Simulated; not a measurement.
Crystal: BiClO.

```
Bi Cl O
1.0
     3.88551    0.00000    0.00000
     0.00000    3.88551    0.00000
     0.00000    0.00000    7.34890
Bi Cl O
2 2 2
Cartesian
  0.0000 1.9428 4.9308
  1.9428 0.0000 2.4181
  1.9428 0.0000 6.2671
  0.0000 1.9428 1.0818
  1.9428 1.9428 3.6745
  0.0000 0.0000 3.6745
```

| Property | Result |
| --- | --- |
| Program | unnamed code |
| Task | relaxation of cell and atoms |
| Functional | r2SCAN |
| Potentials or basis | built-in PAW |
| Cutoff | 500 eV (not typed: the program's choice for these potentials) |
| k mesh | 7 × 7 × 4 |
| Occupations | fermi-dirac, width 0.05 eV |
| Spin | no spin polarisation |

At the start: volume 18.49 Å³/atom.

Problem. Where does the relaxation end?

Solution. It ends after 7 steps and the volume is 19.15 Å³/atom (+3.6 %); space group P4/nmm (No. 129, to 0.05 Å).

The path:
```csv
step,energy change (eV),largest force (eV/Å),volume (Å³)
1,0.0000,0.0393,110.95
2,-0.0087,0.0999,114.40
3,-0.0140,0.0347,113.93
4,-0.0159,0.0482,114.70
5,-0.0164,0.0108,115.00
6,-0.0165,0.0006,114.92
7,-0.0176,0.0008,114.92
```

Final structure:
```
Bi Cl O
1.0
     3.89383    0.00000    0.00000
     0.00000    3.89383    0.00000
     0.00000    0.00000    7.57958
Bi Cl O
2 2 2
Direct
  0.00000 0.50000 0.66573
  0.50000 0.00000 0.33427
  0.50000 0.00000 0.84463
  0.00000 0.50000 0.15537
  0.50000 0.50000 0.50000
  0.00000 0.00000 0.50000
```

The cell as given is a measured one (18.49 Å³/atom); r2SCAN puts the equilibrium volume +3.6 % from it, thermal expansion not counted.

Caveat: the plane-wave basis is chosen anew once the cell has moved, so the energies of steps on either side of that aren't comparable; the PAW data sets come from PBE, with cores solved anew for the run's functional, which leaves a small shift of forces and pressure.

The r2SCAN cell relaxation behind this (6 atoms in its input) took 2.8 min of wall time on 2 threads of Intel Xeon at 2.5 GHz (Skylake/Cascade Lake), with a peak memory of 0.71 GiB. Command: `dft run input.yaml --threads 2 --pin off --max-ram 5632MiB --backend cpu --events-out ev --progress --plain --runs-dir out`. The host was shared with other jobs. The program was a development build.
